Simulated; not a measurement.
Superlattices of relaxed bulk CdTe (P6_3mc, not its usual structure, 34.21 Å³/atom, gap on the mesh 0.68 eV) and MgTe in the same structure; m/n counts planes of the exchanged element, first for CdTe. Cell and atoms are relaxed, and the formation energy counts from both relaxed end members.

The calculation used an electronic-structure code, DFT PBEsol, scalar-relativistic, plane waves, PAW.

Cutoff 420 eV; k points 6×6×2 on the computed 12-atom cell (Γ-centred); Gaussian smearing, width 0.02 eV; no spin polarisation.

Start (5/1 along [001]):

```yaml
crystal:
  lattice:
    - [4.57821, 0.00000, 0.00000]
    - [-2.28910, 3.96484, 0.00000]
    - [0.00000, 0.00000, 22.52714]
  atoms:
    - { symbol: Cd, position: [0.33333, 0.66667, 0.00010] }
    - { symbol: Cd, position: [0.66667, 0.33333, 0.16676] }
    - { symbol: Te, position: [0.33333, 0.66667, 0.12490] }
    - { symbol: Te, position: [0.66667, 0.33333, 0.29157] }
    - { symbol: Cd, position: [0.33333, 0.66667, 0.33343] }
    - { symbol: Cd, position: [0.66667, 0.33333, 0.50010] }
    - { symbol: Te, position: [0.33333, 0.66667, 0.45824] }
    - { symbol: Te, position: [0.66667, 0.33333, 0.62490] }
    - { symbol: Cd, position: [0.33333, 0.66667, 0.66676] }
    - { symbol: Mg, position: [0.66667, 0.33333, 0.83343] }
    - { symbol: Te, position: [0.33333, 0.66667, 0.79157] }
    - { symbol: Te, position: [0.66667, 0.33333, 0.95824] }
```

Question: Give the relaxed structure and its energy.

Answer: The free energy falls by 0 meV/atom.

| Quantity | Value |
| --- | --- |
| formation energy (meV/atom) | 2.2 |
| volume (Å³/atom) | 34.06 |
| gap on the mesh (eV) | 0.86 |

Relaxed structure:
```xyz
12
Lattice="4.5812 0.0000 0.0000 -2.2906 3.9674 0.0000 0.0000 0.0000 22.4849" Properties=species:S:1:pos:R:3 pbc="T T T"
Cd    0.0000    2.6449   -0.0166
Cd    2.2906    1.3225    3.7385
Te    0.0000    2.6449    2.7954
Te    2.2906    1.3225    6.5528
Cd    0.0000    2.6449    7.4973
Cd    2.2906    1.3225   11.2557
Te    0.0000    2.6449   10.3116
Te    2.2906    1.3225   14.0699
Cd    0.0000    2.6449   15.0195
Mg    2.2906    1.3225   18.7174
Te    0.0000    2.6449   17.8323
Te    2.2906    1.3225   21.5143
```

Spin-orbit coupling is left out, which matters for the bands of heavy elements.

Time: 3 min on 2 threads of Arm Neoverse V2, on a shared host, peak memory 1.1 GiB.